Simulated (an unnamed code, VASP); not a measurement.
Two plane-wave programs on TiH2

File INCAR:

```
PREC = Accurate
ENCUT = 520
EDIFF = 1E-7
ISMEAR = -1
SIGMA = 0.05
LREAL = False
LASPH = True
NELM = 60
ALGO = Normal
ISIF = 2
LWAVE = False
LCHARG = False
GGA = PE
NBANDS = 14
```

Contents of KPOINTS:

```
Automatic mesh
0
Gamma
  12 12 12
```

File POSCAR:

```
TiH2
1.0
   -1.5965000000      1.5965000000      2.1335000000
    1.5965000000     -1.5965000000      2.1335000000
    1.5965000000      1.5965000000     -2.1335000000
Ti H
1 2
Direct
    0.0000000000      0.0000000000      0.0000000000
    0.2500000000      0.7500000000      0.5000000000
    0.7500000000      0.2500000000      0.5000000000
```

Contents of input.yaml:

```yaml
crystal:
  lattice:
    - [-1.5965, 1.5965, 2.1335]
    - [1.5965, -1.5965, 2.1335]
    - [1.5965, 1.5965, -2.1335]
  atoms:
    - { symbol: Ti, position: [0.0, 0.0, 0.0] }
    - { symbol: H, position: [0.25, 0.75, 0.5] }
    - { symbol: H, position: [0.75, 0.25, 0.5] }
hamiltonian:
  xc: pbe
  pseudopotentials: { kind: paw }
kpoints:
  mp_grid: { grid: [12, 12, 12] }
scf:
  occupations: { method: fermi_dirac, width: 0.05 }
output:
  forces: true
  stress: true
  eigenvalues: true
```

Alike in both runs: task single point; functional PBE; k mesh 12 × 12 × 12; occupations fermi-dirac, width 0.05 eV; no spin polarisation.

|  | VASP | unnamed code |
| --- | --- | --- |
| version | VASP 6.6.1 | unnamed code |
| potentials or method | VASP PAW PBE potentials, release 64 (Ti_sv, H) | unnamed-code PAW |
| plane-wave cutoff (eV) | 520 | 420 |
| valence electrons in the cell | 14 | 14 |

VASP gave:

* gap on the k mesh at the Fermi level (eV): none
* pressure (GPa): -1.0
* largest component of the traceless stress (GPa): 0.16

Question: Which values does the unnamed code return?

Answer: gap on the k mesh at the Fermi level (eV): none; pressure (GPa): -1.0; largest component of the traceless stress (GPa): 0.15.

A gap of «none» marks a metal or a gap that the smearing closes. With one functional, cell and mesh, what is left measures potentials, basis and numerics.

Time and hardware:

|  | VASP | unnamed code |
| --- | --- | --- |
| wall time | not given | 2.3 s |
| run on | 1 core | 1 thread |
| processor | Intel Xeon Platinum 8488C (Sapphire Rapids) | Intel Xeon at 2.3 GHz |
| launch command | `mpirun -np 1 vasp_std > vasp.out` | `dft run input.yaml --threads 1 --pin off --max-ram 3584MiB --backend cpu --events-out ev --progress --plain --runs-dir out` |

Each time is that of a single run on a host shared with other jobs, which can slow it. A time includes anything else that the run computed. The unnamed code was a development build. These times show the scale of the cost.
